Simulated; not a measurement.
**ScF3 under changes of volume**

One of the cells (16.150 Å³/atom); the others are scaled copies at fixed shape and fractional positions:

```xyz
4
Lattice="4.0125 0.0000 0.0000 0.0000 4.0125 0.0000 0.0000 0.0000 4.0125" Properties=species:S:1:pos:R:3 pbc="T T T"
Sc    0.0000    0.0000    0.0000
F     0.0000    0.0000    2.0062
F     0.0000    2.0062    0.0000
F     2.0062    0.0000    0.0000
```

```yaml
Program: an electronic-structure code
Functional: LDA
Potentials_or_basis: all-electron LAPW, scalar-relativistic
Cutoff: 355 eV (chosen from the basis error)
Basis_error_allowed: 0.002 eV/atom
k_mesh: 7 × 7 × 7
Occupations: fermi-dirac, width 0.05 eV
Spin: no spin polarisation
```

| volume (Å³/atom) | energy over the lowest point (meV/atom) | pressure (GPa) | gap on the mesh (eV) |
| --- | --- | --- | --- |
| 15.181 | 5.29 | 3.7 | 6.55 |
| 15.504 | 0.29 | 1.3 | 6.45 |
| 15.827 | 0.00 | -0.9 | 6.34 |
| 16.150 | 3.93 | -2.9 | 6.24 |
| 16.473 | ? | ? | ? |
| 16.796 | 22.70 | -6.3 | 6.04 |
| 17.119 | 36.79 | -7.7 | 5.94 |

Problem. What does the run at 16.473 Å³/atom give?

Solution. Energy over the lowest point 11.63 meV/atom; pressure -4.7 GPa; gap on the mesh 6.14 eV.

Worked out: A Birch-Murnaghan fit of order 3 (a polynomial in V^(-2/3)) to the other rows has its minimum at 15.68 Å³/atom with B0 = V·E''(V) = 107 GPa and B' = 4.4. It gives 11.63 meV/atom at 16.473 Å³/atom, against the run's 11.63, and -dE/dV = -4.7 GPa, against -4.7. A straight line through the other rows of the gap, of slope -5.09 eV per unit of ln V, gives 6.14 eV, against the run's 6.14.

Energies are extrapolated to zero smearing.

Caveats: an odd mesh through Γ misses points on the zone boundary, where band edges often lie.

Cost: 7 timed runs behind this (LDA single point; inputs of 4 atoms) took 8.1 to 9.2 s of wall time each (median 8.4 s), on 2 threads of Arm Neoverse V1. Launch command: `dft run input.yaml --threads 2 --pin off --max-ram 6144MiB --backend cpu --events-out ev --progress --plain --runs-dir out`. The hosts were shared, and the program was a development build.
